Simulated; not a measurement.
Density of states of TiPd3 (Pm-3m, a = 3.867 Å, b = 3.867 Å, c = 3.867 Å, α = 90.00°, β = 90.00°, γ = 90.00°), in states per eV and primitive cell, averaged over bins of 0.5 eV. The calculation used an electronic-structure code, DFT PBEsol, scalar-relativistic, plane waves, PAW.

Settings: cutoff 420 eV, Γ-centred mesh 12×12×12 on the computed 4-atom cell, Gaussian smearing of 0.10 eV; no spin polarisation.

The cell is relaxed at this level. The states (both spins) are summed by tetrahedra on a 18×18×18 mesh at the self-consistent density. Energies are bin centres; the table starts no lower than −8 eV and ends at 6 eV, or lower where the solved bands end.

It is a metal at this level.

```tsv
E − E_F (eV)	total	Pd 4d	Ti 3d	Ti 4s	Pd 4s
-7.80	0.18	0.00	0.00	0.15	0.01
-7.30	0.32	0.01	0.00	0.26	0.02
-6.80	0.48	0.05	0.01	0.35	0.02
-6.30	1.41	0.72	0.06	0.43	0.02
-5.80	6.12	4.85	0.50	0.41	0.05
-5.30	8.69	7.41	0.64	0.35	0.04
-4.80	5.90	5.38	0.34	0.03	0.01
-4.30	6.19	5.63	0.35	0.06	0.00
-3.80	6.21	5.51	0.29	0.13	0.00
-3.30	8.21	7.21	0.65	0.08	0.00
-2.80	7.58	6.30	0.77	0.04	0.00
-2.30	6.01	5.25	0.45	0.05	0.00
-1.80	4.12	3.11	0.50	0.28	0.00
-1.30	4.21	2.84	0.76	0.28	0.00
-0.80	1.95	1.41	0.29	0.05	0.00
-0.30	0.30	0.04	0.16	0.01	0.00
0.20	6.67	1.12	4.87	0.04	0.00
0.70	7.69	1.66	5.23	0.11	0.00
1.20	3.21	0.54	1.84	0.09	0.00
1.70	1.80	0.23	0.88	0.03	0.00
2.20	0.82	0.06	0.21	0.01	0.00
2.70	0.66	0.05	0.16	0.04	0.00
3.20	1.41	0.08	0.29	0.10	0.00
3.70	1.27	0.05	0.18	0.04	0.00
4.20	1.07	0.03	0.11	0.02	0.00
4.70	0.94	0.02	0.07	0.01	0.00
5.20	0.82	0.02	0.05	0.01	0.00
5.70	0.69	0.01	0.03	0.00	0.00
```

The columns after the total are the main Löwdin projections on the occupied valence shells of the potentials; 2 others are left out. The rest of the total lies in those, in shells that are empty in the free atom, which aren't projected, and between the atoms.

Cost: 1 run of about 0.82 core-minutes, on Arm Neoverse V2 (shared hosts).